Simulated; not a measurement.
A first try at a fixed-spin-moment curve of GaNi3, space group Pm-3m, using the program's Python interface.

Contents of `gani3.cif`:
```cif
data_GaNi3
_cell_length_a 3.536538
_cell_length_b 3.536538
_cell_length_c 3.536538
_cell_angle_alpha 90.00000
_cell_angle_beta 90.00000
_cell_angle_gamma 90.00000
_symmetry_space_group_name_H-M 'P 1'
_symmetry_Int_Tables_number 1
loop_
_symmetry_equiv_pos_as_xyz
'x, y, z'
loop_
_atom_site_label
_atom_site_type_symbol
_atom_site_fract_x
_atom_site_fract_y
_atom_site_fract_z
Ga1 Ga    0.000000    0.000000    0.000000
Ni2 Ni    0.500000    0.000000    0.500000
Ni3 Ni    0.000000    0.500000    0.500000
Ni4 Ni    0.500000    0.500000    0.000000
```

Script `fsm.py`:
```python
# -*- coding: utf-8 -*-
"""Energy of GaNi3 against a locked total moment."""

import dft as az
from ase.io import read

atoms = read("gani3.cif")
system = az.Crystal.from_ase(atoms)

setup = (
    system.calculation()
    .basis(17 * az.Ha)
    .kpoints(6)
    .functional("PBEsol")
    .occupations("gaussian", width=0.15)
)
# a hard lock holds the total moment, with one Fermi level a spin
rows = []
for total in [0.0, 1.3, 2.7, 4.0, 5.4]:
    report = setup.spin("collinear", total=total, lock="hard").run(outdir="tmp", threads=1, pin="off").report
    up, down = report["spin_fermi_energies_ev"]
    rows.append((total, report["free_energy_ev"], up - down, report["absolute_magnetization_mub"]))
reference = rows[0][1]
rows = [(m, 1000 * (e - reference), split, size) for m, e, split, size in rows]
for row in rows:
    print("; ".join(f"{name} = {round(v, 4) if isinstance(v, float) else v}" for name, v in zip(["total muB", "F - F(0) meV", "EF up - down eV", "absolute muB"], row)))
best = min(rows, key=lambda row: row[1])
print(f"lowest at {best[0]} muB per cell, {best[1]:.1f} meV against the first point")
```

Running `python fsm.py` prints:
```text
Traceback (most recent call last):
  File "fsm.py", line 20, in <module>
    report = setup.spin("collinear", total=total, lock="hard").run(outdir="tmp", threads=1, pin="off").report
             ~~~~~~~~~~~~~~~~~~~~~~~~~~~~~~~~~~~~~~~~~~~~~~~~~~~~~^^^^^^^^^^^^^^^^^^^^^^^^^^^^^^^^^^^^
TypeError: Calculation.run() got an unexpected keyword argument 'outdir'
```

Find the fault and give the corrected script.

The fault: run() has no such keyword. Mended:

`fsm.py`:
```python
# -*- coding: utf-8 -*-
"""Energy of GaNi3 against a locked total moment."""

import dft as az
from ase.io import read

atoms = read("gani3.cif")
system = az.Crystal.from_ase(atoms)

setup = (
    system.calculation()
    .basis(17 * az.Ha)
    .kpoints(6)
    .functional("PBEsol")
    .occupations("gaussian", width=0.15)
)
# a hard lock holds the total moment, with one Fermi level a spin
rows = []
for total in [0.0, 1.3, 2.7, 4.0, 5.4]:
    report = setup.spin("collinear", total=total, lock="hard").run(threads=1, pin="off").report
    up, down = report["spin_fermi_energies_ev"]
    rows.append((total, report["free_energy_ev"], up - down, report["absolute_magnetization_mub"]))
reference = rows[0][1]
rows = [(m, 1000 * (e - reference), split, size) for m, e, split, size in rows]
for row in rows:
    print("; ".join(f"{name} = {round(v, 4) if isinstance(v, float) else v}" for name, v in zip(["total muB", "F - F(0) meV", "EF up - down eV", "absolute muB"], row)))
best = min(rows, key=lambda row: row[1])
print(f"lowest at {best[0]} muB per cell, {best[1]:.1f} meV against the first point")
```

The mended script runs so:

Output of `python fsm.py`:
```text
RunWarning: this spin-polarised run has no starting moment large enough to seed its density, and nothing else in its deck makes the two spin channels differ, so an SCF from that start keeps the [...]
DeckWarning: where an SCF of this run starts from atoms to list the orders of its open shells, Ga (site 0, from 0) starts with 1.00 μB on its 4p shell, in the place of the 1.35 μB that the deck gives [...]
total muB = 0.0; F - F(0) meV = 0.0; EF up - down eV = 0.0; absolute muB = 0.0
total muB = 1.3; F - F(0) meV = 86.969; EF up - down eV = 0.6071; absolute muB = 1.3387
total muB = 2.7; F - F(0) meV = 765.316; EF up - down eV = 1.4877; absolute muB = 2.7004
total muB = 4.0; F - F(0) meV = 2095.8765; EF up - down eV = 2.6168; absolute muB = 4.0001
total muB = 5.4; F - F(0) meV = 4638.1925; EF up - down eV = 4.3273; absolute muB = 5.4001
lowest at 0.0 muB per cell, 0.0 meV against the first point
```
(Warnings from the package without file and line, shortened.)

Reading the output:
- For a metal this k-point mesh is coarse: on a finer one energies can move by several to tens of meV an atom and pressures by half a GPa or more, differences at one mesh by less.
- The free energy holds a sizeable smearing term, which stands for no physical temperature.
- The structure comes from a database of computed cells and needn't be a stable or known phase.
- Only points where the Fermi levels of the two spins meet (minima, maxima and zero moment) are free solutions; a shallow minimum can lie between the points.
- The whole script took 57 s on 1 thread of Arm Neoverse V1, with other jobs on the host, peak memory 0.53 GiB.
